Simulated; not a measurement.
# Ti9GeO20: the cost of one run

Method: DFT PBE, scalar-relativistic, plane waves, PAW.

3 further runs of the same task are left out: 3 set aside as unsound or not needed.

### 1 The starting structure

The cell holds 30 atoms (GeO20Ti9): a = 7.720 Å, b = 7.720 Å, c = 7.720 Å, α = 102.18°, β = 113.24°, γ = 113.24°.

As a file:

```
Ge Ti O
1.0
    -1.89960   -5.69880    4.84887
    -5.69880    1.89960   -4.84887
     5.69880   -1.89960   -4.84887
Ge Ti O
1 9 20
Cartesian
  -1.8996 -1.8996 -4.8489
  0.0000 0.0000 0.0000
  1.8996 -1.8996 -4.8489
  -3.7992 -3.7992 0.0000
  0.0000 -3.7992 0.0000
  1.8996 -3.7992 -2.4244
  -1.8996 0.0000 -2.4244
  0.0000 -1.8996 -7.2733
  0.0000 -5.6988 2.4244
  -1.8996 -3.7992 -2.4244
  1.8996 -3.7992 -0.4220
  3.7992 -1.8996 -5.2709
  0.0000 -1.8996 -5.2709
  -5.6988 -3.7992 -0.4220
  -1.8996 -3.7992 -0.4220
  -1.8996 -1.8996 -2.8465
  -1.8996 -5.6988 -2.8465
  1.8996 -1.8996 -2.8465
  1.8996 -5.6988 -2.8465
  -5.6988 -1.8996 -2.8465
  1.8996 -3.7992 -4.4268
  -1.8996 0.0000 -4.4268
  0.0000 -1.8996 0.4220
  0.0000 -5.6988 0.4220
  -1.8996 -3.7992 -4.4268
  3.7992 -3.7992 -2.0024
  -1.8996 -5.6988 2.8465
  -3.7992 0.0000 -2.0024
  -3.7992 -3.7992 -2.0024
  0.0000 -3.7992 -2.0024
```

The host was relaxed before at PBE: a = 3.799 Å, b = 3.799 Å, c = 9.698 Å, α = 90.00°, β = 90.00°, γ = 90.00° (conventional cell), 11.665 Å³/atom.

Places, in fractions of the supercell: Ge in place of Ti at (0.400, 0.800, 0.600). The start keeps the symmetry of the ideal site.

Earlier runs gave the host's free energy in this supercell, -36387.487 eV, its gap, 2.12 eV.

### 2 Charge 0, atoms relaxed

input.yaml reads:

```yaml
crystal:
  lattice:
    - [-1.8995999942, -5.6987999826, 4.8488731938]
    - [-5.6987999826, 1.8995999942, -4.8488731938]
    - [5.6987999826, -1.8995999942, -4.8488731938]
  atoms:
    - { symbol: Ge, position: [0.4, 0.8, 0.6] }
    - { symbol: Ti, position: [0.0, 0.0, 0.0] }
    - { symbol: Ti, position: [0.2, 0.4, 0.8] }
    - { symbol: Ti, position: [0.8, 0.6, 0.2] }
    - { symbol: Ti, position: [0.6, 0.2, 0.4] }
    - { symbol: Ti, position: [0.5, 0.25, 0.75] }
    - { symbol: Ti, position: [0.1, 0.45, 0.15] }
    - { symbol: Ti, position: [0.3, 0.85, 0.95] }
    - { symbol: Ti, position: [0.9, 0.05, 0.35] }
    - { symbol: Ti, position: [0.7, 0.65, 0.55] }
    - { symbol: O, position: [0.5, 0.0435185418, 0.5435185418] }
    - { symbol: O, position: [0.1, 0.2435185418, 0.9435185418] }
    - { symbol: O, position: [0.3, 0.6435185418, 0.7435185418] }
    - { symbol: O, position: [0.9, 0.8435185418, 0.1435185418] }
    - { symbol: O, position: [0.7, 0.4435185418, 0.3435185418] }
    - { symbol: O, position: [0.4, 0.5935185418, 0.3935185418] }
    - { symbol: O, position: [1.0, 0.7935185418, 0.7935185418] }
    - { symbol: O, position: [0.2, 0.1935185418, 0.5935185418] }
    - { symbol: O, position: [0.8, 0.3935185418, 0.9935185418] }
    - { symbol: O, position: [0.6, 0.9935185418, 0.1935185418] }
    - { symbol: O, position: [0.5, 0.4564814582, 0.9564814582] }
    - { symbol: O, position: [0.1, 0.6564814582, 0.3564814582] }
    - { symbol: O, position: [0.3, 0.0564814582, 0.1564814582] }
    - { symbol: O, position: [0.9, 0.2564814582, 0.5564814582] }
    - { symbol: O, position: [0.7, 0.8564814582, 0.7564814582] }
    - { symbol: O, position: [0.4, 0.0064814582, 0.8064814582] }
    - { symbol: O, position: [1.0, 0.2064814582, 0.2064814582] }
    - { symbol: O, position: [0.2, 0.6064814582, 0.0064814582] }
    - { symbol: O, position: [0.8, 0.8064814582, 0.4064814582] }
    - { symbol: O, position: [0.6, 0.4064814582, 0.6064814582] }
  host:
    lattice:
      - [-1.8995999942, 1.8995999942, 4.8488731938]
      - [1.8995999942, -1.8995999942, 4.8488731938]
      - [1.8995999942, 1.8995999942, -4.8488731938]
    atoms:
      - { symbol: Ti, position: [0.0, 0.0, 0.0] }
      - { symbol: Ti, position: [0.75, 0.25, 0.5] }
      - { symbol: O, position: [0.9564814582, 0.4564814582, 0.5] }
      - { symbol: O, position: [0.2064814582, 0.2064814582, 0.0] }
      - { symbol: O, position: [0.5435185418, 0.0435185418, 0.5] }
      - { symbol: O, position: [0.7935185418, 0.7935185418, 0.0] }
basis:
  ecutwfc: 420
  xc_grid: 2
kpoints:
  mp_grid: { grid: [2, 2, 2], shift: [0.5, 0.5, 0.5] }
hamiltonian:
  xc: pbe
scf:
  occupations: { method: gaussian, width: 0.02 }
output:
  forces: true
  stress: false
  eigenvalues: true
  charged_corrections: { defect_position: [0.4, 0.8, 0.6] }
  write_density: true
  write_potential: true
  elf: true
  volumetric_format: npy
relax:
  adjacent_minimum: "off"
  f_tol: 0.03
  max_steps: 40
```

Started as:

```console
$ dft run input.yaml --threads 8 --pin off --max-ram 16384MiB --backend cpu --events-out ev --progress --plain --runs-dir out
```

Q: Estimate wall time and peak memory on 8 threads of Arm Neoverse V2, shared host.

About 27 s, with a peak of 1.1 GiB.
